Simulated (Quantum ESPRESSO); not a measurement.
# TiO (P-6m2) in Quantum ESPRESSO: a series of runs, part 3 of 4

Quantum ESPRESSO 7.5. The steps go on from the part before.

## Step 4: Phonons, LDA, target pressure 5 GPa, at which the enthalpy is minimised

Contents of pw.in:

```
&CONTROL
  calculation = 'scf'
  prefix = 'pwscf'
  outdir = './tmp'
  pseudo_dir = './pseudo'
  tprnfor = .true.
  tstress = .true.
  disk_io = 'low'
/
&SYSTEM
  ibrav = 0
  celldm(1) = 8
  nat = 2
  ntyp = 2
  ecutwfc = 84
  nbnd = 15
  occupations = 'smearing'
  smearing = 'mv'
  degauss = 0.01469973
/
&ELECTRONS
  conv_thr = 4d-10
  electron_maxstep = 120
  mixing_beta = 0.5
/
ATOMIC_SPECIES
Ti    47.8670 Ti.upf
O     15.9990 O.upf
CELL_PARAMETERS alat
  0.7159699854676   0.0000000000000   0.0000000000000
 -0.3579849927338   0.6200481957690   0.0000000000000
  0.0000000000000   0.0000000000000   0.7647957842126
ATOMIC_POSITIONS crystal
Ti     0.6666666667    0.3333333333    0.0000000000
O      0.0000000000    0.0000000000    0.5000000000
K_POINTS automatic
8 8 7 0 0 0
```

Contents of relax.in:

```
&CONTROL
  calculation = 'vc-relax'
  prefix = 'pwscf'
  outdir = './tmp'
  pseudo_dir = './pseudo'
  tprnfor = .true.
  tstress = .true.
  disk_io = 'low'
  nstep = 40
  forc_conv_thr = 0.0001
  etot_conv_thr = 1d-06
/
&SYSTEM
  ibrav = 0
  celldm(1) = 8
  nat = 2
  ntyp = 2
  ecutwfc = 84
  nbnd = 15
  occupations = 'smearing'
  smearing = 'mv'
  degauss = 0.01469973
/
&ELECTRONS
  conv_thr = 4d-10
  electron_maxstep = 120
  mixing_beta = 0.5
/
&IONS
  ion_dynamics = 'bfgs'
/
&CELL
  cell_dynamics = 'bfgs'
  press = 50
  press_conv_thr = 0.2
/
ATOMIC_SPECIES
Ti    47.8670 Ti.upf
O     15.9990 O.upf
CELL_PARAMETERS alat
  0.7159699854716  -0.0000000000000   0.0000000000000
 -0.3579849927358   0.6200481957656   0.0000000000000
  0.0000000000000   0.0000000000000   0.7647957842126
ATOMIC_POSITIONS crystal
Ti     0.6666666667    0.3333333333    0.0000000000
O      0.0000000000    0.0000000000    0.5000000000
K_POINTS automatic
8 8 7 0 0 0
```

Contents of scf2.in:

```
&CONTROL
  calculation = 'scf'
  prefix = 'pwscf'
  outdir = './tmp'
  pseudo_dir = './pseudo'
  tprnfor = .true.
  tstress = .true.
  disk_io = 'low'
/
&SYSTEM
  ibrav = 0
  celldm(1) = 8
  nat = 2
  ntyp = 2
  ecutwfc = 84
  nbnd = 15
  occupations = 'smearing'
  smearing = 'mv'
  degauss = 0.01469973
/
&ELECTRONS
  conv_thr = 1d-13
  electron_maxstep = 120
  mixing_beta = 0.5
  startingpot = 'file'
  startingwfc = 'file'
/
ATOMIC_SPECIES
Ti    47.8670 Ti.upf
O     15.9990 O.upf
CELL_PARAMETERS alat
  0.6485591280589   0.0000000000068   0.0000000000000
 -0.3242795640354   0.5616686807519   0.0000000000000
  0.0000000000000   0.0000000000000   0.6494301715602
ATOMIC_POSITIONS crystal
Ti     0.6666666667    0.3333333333    0.0000000000
O      0.0000000000    0.0000000000    0.5000000000
K_POINTS automatic
8 8 7 0 0 0
```

Contents of ph.in:

```
phonons of TiO
&INPUTPH
  prefix = 'pwscf'
  outdir = './tmp'
  tr2_ph = 1d-18
  fildyn = 'dyn'
  niter_ph = 90
  alpha_mix(1) = 0.4
/
0.0000000000 0.0000000000 0.0000000000
```

Contents of dynmat.in:

```
&INPUT
  fildyn = 'dyn'
  asr = 'crystal'
  filout = 'dynmat.disp'
  fileig = 'dynmat.eig'
/
```

Potentials or basis: PseudoDojo 0.4.1 SR LDA standard.

The run is started by

```console
> OMP_NUM_THREADS=1 pw.x -in pw.in > pw.out
> OMP_NUM_THREADS=1 pw.x -in relax.in > relax.out
> OMP_NUM_THREADS=1 pw.x -in scf2.in > scf2.out
> OMP_NUM_THREADS=1 ph.x -in ph.in > ph.out
> OMP_NUM_THREADS=1 dynmat.x -in dynmat.in > dynmat.out
```

pw.out:

```text
This program is part of the open-source Quantum ESPRESSO suite
     for quantum simulation of materials; please cite
[... 9 lines left out ...]
     --------------------
     sticks:   dense  smooth     PW     G-vecs:    dense   smooth      PW
     Sum         757     757    223                18071    18071    2893

     Using Slab Decomposition

     bravais-lattice index     =            0
     lattice parameter (alat)  =       8.0000  a.u.
     unit-cell volume          =     173.8344 (a.u.)^3
     number of atoms/cell      =            2
     number of atomic types    =            2
     number of electrons       =        18.00
     number of Kohn-Sham states=           15
     kinetic-energy cutoff     =      84.0000  Ry
     charge density cutoff     =     336.0000  Ry
     scf convergence threshold =      4.0E-10
     mixing beta               =       0.5000
     number of iterations used =            8  plain     mixing
     Exchange-correlation= SLA  PW   NOGX NOGC
                           (   1   4   0   0   0   0   0)

     celldm(1)=   8.000000  celldm(2)=   0.000000  celldm(3)=   0.000000
     celldm(4)=   0.000000  celldm(5)=   0.000000  celldm(6)=   0.000000

     crystal axes: (cart. coord. in units of alat)
               a(1) = (   0.715970   0.000000   0.000000 )
               a(2) = (  -0.357985   0.620048   0.000000 )
               a(3) = (   0.000000   0.000000   0.764796 )

     reciprocal axes: (cart. coord. in units 2 pi/alat)
               b(1) = (  1.396707  0.806389 -0.000000 )
               b(2) = (  0.000000  1.612778  0.000000 )
               b(3) = (  0.000000 -0.000000  1.307539 )

     PseudoPot. # 1 for Ti read from file:
     Ti.upf
     Pseudo is Norm-conserving + core correction, Zval = 12.0
     Generated using ONCVPSP code by D. R. Hamann
     Using radial grid of 1568 points,  6 beta functions with:
                l(1) =   0
                l(2) =   0
                l(3) =   1
                l(4) =   1
                l(5) =   2
                l(6) =   2

     PseudoPot. # 2 for O  read from file:
     O.upf
     Pseudo is Norm-conserving + core correction, Zval =  6.0
     Generated using ONCVPSP code by D. R. Hamann
     Using radial grid of  926 points,  5 beta functions with:
                l(1) =   0
                l(2) =   0
                l(3) =   1
                l(4) =   1
                l(5) =   2

     atomic species   valence    mass     pseudopotential
     Ti               12.00    47.86700     Ti( 1.00)
     O                 6.00    15.99900     O ( 1.00)

     12 Sym. Ops. (no inversion) found

   Cartesian axes

     site n.     atom                  positions (alat units)
         1        Ti     tau(   1) = (   0.3579850   0.2066827   0.0000000  )
         2        O      tau(   2) = (   0.0000000   0.0000000   0.3823979  )

     number of k points=    40  Marzari-Vanderbilt smearing, width (Ry)=  0.0147
                       cart. coord. in units 2pi/alat
        k(    1) = (   0.0000000   0.0000000   0.0000000), wk =   0.0044643
        k(    2) = (   0.0000000   0.0000000   0.1867912), wk =   0.0089286
        k(    3) = (   0.0000000   0.0000000   0.3735825), wk =   0.0089286
        k(    4) = (   0.0000000   0.0000000   0.5603737), wk =   0.0089286
        k(    5) = (   0.0000000   0.2015972   0.0000000), wk =   0.0267857
        k(    6) = (   0.0000000   0.2015972   0.1867912), wk =   0.0535714
[... 32 lines left out ...]
        k(   39) = (   0.3491766   0.8063889   0.3735825), wk =   0.0535714
        k(   40) = (   0.3491766   0.8063889   0.5603737), wk =   0.0535714

     Dense  grid:    18071 G-vectors     FFT dimensions: (  36,  36,  36)

     Initial potential from superposition of free atoms

     starting charge      17.9986, renormalised to      18.0000
     Starting wfcs are   14 randomized atomic wfcs +    1 random wfcs

     Self-consistent Calculation

     iteration #  1     ecut=    84.00 Ry     beta= 0.50
     Davidson diagonalization with overlap
     ethr =  1.00E-02,  avg # of iterations =  3.2

     WARNING: integrated charge=    18.00383673, expected=    18.00000000

     total energy              =    -151.65852205 Ry
     estimated scf accuracy    <       0.38919579 Ry

     iteration #  2     ecut=    84.00 Ry     beta= 0.50
     Davidson diagonalization with overlap
     ethr =  2.16E-03,  avg # of iterations =  2.0

     WARNING: integrated charge=    18.00310150, expected=    18.00000000

     total energy              =    -151.65796875 Ry
     estimated scf accuracy    <       0.98881518 Ry
[... 55 lines left out ...]
     iteration #  9     ecut=    84.00 Ry     beta= 0.50
     Davidson diagonalization with overlap
     ethr =  2.90E-10,  avg # of iterations =  1.1

     WARNING: integrated charge=    18.00798370, expected=    18.00000000

     total energy              =    -151.82843817 Ry
     estimated scf accuracy    <          5.1E-09 Ry

     iteration # 10     ecut=    84.00 Ry     beta= 0.50
     Davidson diagonalization with overlap
     ethr =  2.85E-11,  avg # of iterations =  2.0

     End of self-consistent calculation

          k = 0.0000 0.0000 0.0000 (  2255 PWs)   bands (ev):

   -45.9355 -22.5366 -22.2047 -22.2047  -7.8590   7.0055   7.6400   7.6400
     9.1534  12.0476  12.4905  12.4905  12.8893  12.8893  23.8298

          k = 0.0000 0.0000 0.1868 (  2244 PWs)   bands (ev):

   -45.9332 -22.5684 -22.2026 -22.2026  -7.7633   6.1562   7.6837   7.6837
     9.8728  12.1623  12.1623  12.5715  13.0657  13.0657  22.7445

          k = 0.0000 0.0000 0.3736 (  2280 PWs)   bands (ev):

   -45.9279 -22.6391 -22.1980 -22.1980  -7.5413   4.9543   7.7794   7.7794
    10.8419  11.7778  11.7778  13.1012  13.1012  13.9404  20.4632

          k = 0.0000 0.0000 0.5604 (  2298 PWs)   bands (ev):

   -45.9236 -22.6951 -22.1942 -22.1942  -7.3552   4.2198   7.8526   7.8526
    11.4688  11.5935  11.5935  13.0014  13.0014  15.7975  18.0401
[... 48 lines left out ...]
   -45.8896 -22.5217 -22.5110 -22.2731  -7.1713   5.0911   6.3096   7.5064
    10.1558  12.3949  12.7270  13.1860  13.4980  15.7140  21.0563

          k = 0.0000 0.6048 0.3736 (  2255 PWs)   bands (ev):

   -45.8848 -22.5770 -22.5007 -22.2674  -7.1269   5.2347   5.9650   7.2428
    10.4443  12.2764  13.0152  13.1369  13.6176  16.6650  20.9694

          k = 0.0000 0.6048 0.5604 (  2267 PWs)   bands (ev):

   -45.8809 -22.6225 -22.4909 -22.2628  -7.0919   5.2714   5.7973   7.0496
    10.6104  12.3742  13.0945  13.2354  13.7083  17.2795  20.8080

          k = 0.0000-0.8064 0.0000 (  2242 PWs)   bands (ev):

   -45.8842 -22.5721 -22.4855 -22.2877  -7.0693   4.6883   6.4291   7.6207
     9.8619  12.5406  12.9670  13.2718  13.6673  15.8911  19.8864

          k = 0.0000-0.8064 0.1868 (  2256 PWs)   bands (ev):

   -45.8821 -22.5659 -22.5103 -22.2851  -7.0634   4.7757   6.2884   7.4657
    10.0546  12.5121  12.7683  13.5146  13.6874  16.3717  19.8204

          k = 0.0000-0.8064 0.3736 (  2256 PWs)   bands (ev):

   -45.8774 -22.5662 -22.5515 -22.2792  -7.0513   4.9901   5.9745   7.1543
    10.4175  12.2800  13.2501  13.5064  13.7369  17.1685  19.9331

          k = 0.0000-0.8064 0.5604 (  2264 PWs)   bands (ev):

   -45.8735 -22.6100 -22.5407 -22.2744  -7.0424   5.2718   5.6160   6.9321
    10.6708  12.3800  13.3919  13.5972  13.8017  17.4815  20.7163

          k = 0.1746 0.3024 0.0000 (  2259 PWs)   bands (ev):

   -45.9153 -22.5164 -22.3467 -22.2440  -7.5573   6.2295   6.7561   7.5745
     9.9149  11.8935  12.6735  12.9174  13.1810  13.7149  23.4999

          k = 0.1746 0.3024 0.1868 (  2270 PWs)   bands (ev):

   -45.9130 -22.5456 -22.3428 -22.2416  -7.4954   6.1007   6.4944   7.5498
    10.2421  11.8806  12.5314  12.7924  13.1699  14.4044  22.9164

          k = 0.1746 0.3024 0.3736 (  2257 PWs)   bands (ev):

   -45.9079 -22.6103 -22.3343 -22.2363  -7.3538   5.3222   6.6631   7.4728
    10.6676  11.8976  12.3875  12.6953  13.3396  15.5554  21.0322
[... 73 lines left out ...]
   -45.8768 -22.5045 -22.5000 -22.3988  -6.9924   5.3694   6.2377   6.2842
    11.0347  12.2484  12.3704  12.7360  13.8205  18.6366  20.2581

          k = 0.3492 0.8064 0.3736 (  2267 PWs)   bands (ev):

   -45.8721 -22.5583 -22.4878 -22.3902  -6.9977   5.4322   5.8870   6.3185
    11.0512  12.5144  12.8567  13.1605  13.6923  18.5600  20.2829

          k = 0.3492 0.8064 0.5604 (  2265 PWs)   bands (ev):

   -45.8683 -22.6012 -22.4779 -22.3832  -7.0025   5.3625   5.5793   6.5649
    11.1092  12.5198  13.1481  13.6640  13.7788  18.2710  20.4021

     the Fermi energy is    11.4982 ev

     WARNING: integrated charge=    18.00798364, expected=    18.00000000

!    total energy              =    -151.82843734 Ry
     estimated scf accuracy    <          3.2E-10 Ry
     smearing contrib. (-TS)   =       0.00020403 Ry
     internal energy E=F+TS    =    -151.82864137 Ry

     The total energy is F=E-TS. E is the sum of the following terms:
     one-electron contribution =     -46.42514649 Ry
     hartree contribution      =      30.71097473 Ry
     xc contribution           =     -25.26599643 Ry
     ewald contribution        =    -110.84847317 Ry

     convergence has been achieved in  10 iterations

     Forces acting on atoms (cartesian axes, Ry/au):

     atom    1 type  1   force =    -0.00000000   -0.00000000    0.00000000
     atom    2 type  2   force =     0.00000000    0.00000000    0.00000000

     Total force =     0.000000     Total SCF correction =     0.000000

     Computing stress (Cartesian axis) and pressure

          total   stress  (Ry/bohr**3)                   (kbar)     P=     -445.24
  -0.00254511   0.00000000   0.00000000         -374.40        0.00        0.00
   0.00000000  -0.00254511  -0.00000000            0.00     -374.40       -0.00
   0.00000000  -0.00000000  -0.00398986            0.00       -0.00     -586.93

=------------------------------------------------------------------------------=
   JOB DONE.
=------------------------------------------------------------------------------=
```

It took 2 min on 1 thread of AMD EPYC 9R45 (Zen 5), shared host; peak memory 0.07 GiB.

Results:

| Property | Result |
| --- | --- |
| Free energy | -2067.3608 eV |
| Relaxed volume | 8.97 Å³/atom |
| Relaxed cell | a = 2.746 Å, b = 2.746 Å, c = 2.749 Å, α = 90.00°, β = 90.00°, γ = 120.00° |
| Space group after relaxing (to 0.05 Å) | P-6m2 (No. 187) |
| Pressure after relaxing | 5.0 GPa |
| Band gap on the k mesh | none (metal or under the smearing width) |
| Highest phonon frequency at Γ | 568 cm⁻¹ |

The path:
```csv
step,energy change (eV),largest force (eV/Å),pressure (GPa),volume (Å³)
1,0.0000,0.0000,-44.52,25.76
2,-1.5222,0.0000,-19.27,19.78
3,-1.3424,0.0000,47.17,16.11
4,-1.6323,0.0000,3.08,18.06
5,-1.6292,0.0000,5.52,17.92
6,-1.6301,0.0000,5.05,17.94
7,-1.6303,0.0000,5.00,17.95
```

Final structure:
```xyz
2
Lattice="2.7456 0.0000 0.0000 -1.3728 2.3778 0.0000 0.0000 0.0000 2.7493" Properties=species:S:1:pos:R:3 pbc="T T T"
Ti    1.3728    0.7926    0.0000
O     0.0000    0.0000    1.3747
```

Levels at points of the mesh, in eV from the Fermi level:
| k point | band 7 | band 8 | band 9 | band 10 | band 11 | band 12 |
| --- | --- | --- | --- | --- | --- | --- |
| (0.00, 0.00, 0.00) | -6.01 | -5.65 | -3.18 | 1.87 | 1.87 | 2.25 |
| (0.00, -0.50, 0.00) | -6.92 | -5.66 | -2.71 | 1.75 | 2.25 | 3.04 |

Phonon frequencies in cm⁻¹ (negative: imaginary):
```csv
q point,frequencies
"(0.000, 0.000, 0.000)",-3 1 1 503 503 568
```

Optical modes at Γ, degenerate ones joined:
```tsv
cm⁻¹	components	symmetry	active in
503	2	E'	IR and Raman
568	1	A''2	IR
```

Caveat: the mesh is thin for the phonons of a metal; the volume moved by over 15 % at a fixed basis, so the end points are rough; the cell is more than 3 GPa from zero pressure, which shifts response properties; semilocal functionals often make such compounds metallic where correlation or magnetic order opens a gap, which also shifts bond lengths.

(Part 3 of 4 ends here.)
